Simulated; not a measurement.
**Lu on a Gd site in GdSF, calculated**

Level of theory: PBEsol+U (Gd 6 eV), collinear spin, scalar-relativistic; plane waves to 420 eV (PAW set soft_2), k-mesh 2×2×2.

The relaxed host crystal (Kohn–Sham gap 0.81 eV):

```cif
data_structure
_symmetry_space_group_name_H-M 'P 1'
_symmetry_Int_Tables_number 1
_cell_length_a 3.7977
_cell_length_b 3.7977
_cell_length_c 6.8273
_cell_angle_alpha 90.000
_cell_angle_beta 90.000
_cell_angle_gamma 90.000
_cell_volume 98.47
loop_
_atom_site_label
_atom_site_type_symbol
_atom_site_fract_x
_atom_site_fract_y
_atom_site_fract_z
_atom_site_occupancy
Gd1 Gd 0.50000 0.00000 0.22920 1
Gd2 Gd 0.00000 0.50000 0.77080 1
S1 S 0.50000 0.00000 0.64401 1
S2 S 0.00000 0.50000 0.35599 1
F1 F 0.00000 0.00000 0.00000 1
F2 F 0.50000 0.50000 0.00000 1
```

Supercell of 24 atoms, rows of the matrix [[-2,0,0],[0,-2,0],[1,1,1]] times the cell vectors; Lu on a Gd site at (0.500, 0.000, 0.229) in fractions of the cell above. Atoms are relaxed at the host's cell, from a start shaken by 0.05 Å near the defect. The cell loses 1 of its 8 Gd, so this is a heavily doped crystal.

Distances from the Lu atom (Å), by shell of the perfect crystal:

```
shell  perfect crystal  relaxed, charge 0
  4 F             2.46               2.42
  5 S             2.82               2.79
```

| charge | moment of the cell (μB) | moment on Lu (μB) | 4f electrons on Lu | gap of the cell on the mesh (eV) | carriers |
| --- | --- | --- | --- | --- | --- |
| 0 | 49.00 | 0.00 | 14.0 | 0.88 | none in the bands |

On this mesh the host's own supercell has a gap of 0.81 eV.

No formation energy is given, since the elements' reference energies were found without the U used here.

Caveats: open f or d shells may hold a state above the lowest; semilocal functionals make gaps too small, which shifts levels too; small supercell, so energies and levels can be off by tenths of an eV; one random start near the defect, so other minima are possible.

Run times: 4 of the runs behind this (inputs of 6 to 24 atoms) needed 7.8 to 91 s of wall time each, on 8 threads of Arm Neoverse V1. Of these: PBEsol+U single point (24 atoms), 18 s; PBEsol+U cell relaxation (6 atoms), 29 s; PBEsol+U relaxation (24 atoms), 91 s. Launch command: `dft run input.yaml --threads 8 --pin off --max-ram 14336MiB --backend cpu --events-out ev --progress --plain --runs-dir out`. The times give a sense of scale, and aren't a controlled comparison. The machines were shared, and the program was a development build.
